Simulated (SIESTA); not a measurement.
## MnPd under changes of volume

One of the cells (15.042 Å³/atom); the others are scaled copies at fixed shape and fractional positions:

```
Pd Mn
1.0
     3.11013    0.00000    0.00000
     0.00000    3.11013    0.00000
     0.00000    0.00000    3.11013
Pd Mn
1 1
Direct
  0.50000 0.50000 0.50000
  0.00000 0.00000 0.00000
```

The cell comes from a database or a generator and needn't be the stable form of this composition.

| Quantity | Value |
| --- | --- |
| Program | SIESTA 5.4.2 |
| Functional | PBEsol |
| Potentials or basis | PseudoDojo 0.4 standard (PBEsol files) |
| Basis | DZP (energy shift 0.003 Ry; two zetas on semicore shells) |
| Grid cutoff | 800 Ry |
| Energy shift | 0.003 Ry |
| k mesh | 7 × 7 × 7 |
| Occupations | fermi-dirac, width 0.05 eV |
| Spin | collinear spin, ferromagnetic start |
| Starting moments | [0.0, 4.0] μB |

```tsv
volume (Å³/atom)	energy over the lowest point (meV/atom)	pressure (GPa)	moment (μB per cell)
14.139	?	?	?
14.440	0.32	1.7	4.52
14.741	0.00	-1.4	4.53
15.042	5.28	-4.2	4.53
15.343	15.70	-6.8	4.54
15.644	30.68	-9.1	4.54
15.944	49.59	-11.0	4.55
```

Question: What does the run at 14.139 Å³/atom give?

Answer: Energy over the lowest point 7.19 meV/atom; pressure 5.3 GPa; moment 4.51 μB per cell.

Worked out: A Birch-Murnaghan fit of order 3 (a polynomial in V^(-2/3)) to the other rows has its minimum at 14.61 Å³/atom with B0 = V·E''(V) = 154 GPa and B' = 4.4. It gives 7.04 meV/atom at 14.139 Å³/atom, against the run's 7.19, and -dE/dV = 5.4 GPa, against 5.3. A straight line through the other rows of the moment, of slope 0.018 μB per Å³/atom, extrapolates to 4.52 μB, against the run's 4.51.

Energies are extrapolated to zero smearing.

Caveats: short orbitals over semicore shells can move pressures by several GPa; the basis of atomic orbitals isn't converged, which shifts pressures, moduli and gaps.

Run times: 7 timed runs behind this (PBEsol single point; inputs of 2 atoms) took 2.2 to 2.8 min of wall time each (median 2.6 min), on one thread of Intel Xeon Platinum 8375C (Ice Lake). Launch command of the longest: `siesta MnPd.fdf > MnPd.out 2>&1`. The hosts were shared with other jobs, which can slow a run.
